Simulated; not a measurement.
Runs of the program on YNi2P2. The structure is tetragonal, space group I4/mmm (No. 139). The conventional cell has a = 3.859 Å, b = 3.859 Å, c = 9.332 Å, α = 90.00°, β = 90.00°, γ = 90.00°. Y (site symmetry 4/mmm) is surrounded by 8 P at 2.97 Å and 8 Ni at 3.03 Å. Ni (site symmetry -4m2) is surrounded by 4 P at 2.25 Å. P (site symmetry 4mm) is surrounded by 4 Ni at 2.25 Å and 1 P at 2.33 Å.

```tsv
task	level	spin	U	cell	hubbard projectors	double counting	gap on the mesh (eV)	pressure (GPa)	moment (μB)	relaxed volume (Å³/atom)	largest force (eV/Å)
single point	PBEsol+U	collinear, ferromagnetic start	Ni d U = 6 eV, Y d U = 6 eV	as given	ortho-atomic (the default)	fll (the default)	none	5.1	0.00	-	0.39
relaxation of cell and atoms	PBE+D3(BJ)	collinear, ferromagnetic start	-	relaxed	-	-	none	0.0	0.00	(a)	-
single point	PBEsol+U	collinear, antiferromagnetic start	Ni d U = 6 eV, Y d U = 6 eV	as given	ortho-atomic (the default)	fll (the default)	none	5.1	0.00	-	0.39
relaxation of cell and atoms	PBE	collinear, ferromagnetic start	-	relaxed	-	-	none	0.0	0.00	14.17	-
single point	PBEsol+U	collinear, ferrimagnetic start	Ni d U = 6 eV, Y d U = 6 eV	as given	ortho-atomic (the default)	fll (the default)	none	5.1	0.00	-	0.39
single point	PBEsol+U	collinear, random start	Ni d U = 6 eV, Y d U = 6 eV	as given	ortho-atomic (the default)	fll (the default)	none	5.1	0.00	-	0.39
```

Alike in all rows: potentials or basis built-in PAW; k mesh 7 × 7 × 7; cutoff (eV) 420; smearing fermi-dirac 0.05 eV.

**Question.** Estimate the missing entries.

**Answer.** (a) 13.63.

Caveats: the starting moments weren't kept; the magnetic or orbital state may not be the lowest (some runs); the cell's inner coordinates are idealised or old, which leaves forces on the atoms (some runs); the PAW data sets come from PBE, with cores solved anew for the run's functional, which leaves a small shift of forces and pressure (some runs); the U is typed as a test and isn't derived for this compound (some runs); the plane-wave basis is chosen anew once the cell has moved, so the energies of steps on either side of that aren't comparable (some runs); pairwise dispersion overbinds metals, which lowers pressure and volume (some runs).

A k mesh can miss the band edges, and the runs leave out spin-orbit coupling on Y.

A gap of «none» marks a metal or a gap under the smearing width.

Wall-clock times with 5 atoms in the input: PBE+D3(BJ) cell relaxation, 51 s; PBE cell relaxation, 54 s; PBEsol+U single point (4 runs), 26 to 97 s each. They ran on 2 threads of Arm Neoverse V2. Launch command: `dft run input.yaml --threads 2 --pin off --max-ram 5632MiB --backend cpu --events-out ev --progress --plain --runs-dir out`. This isn't a like-for-like benchmark. The hosts were shared, and the program was a development build.
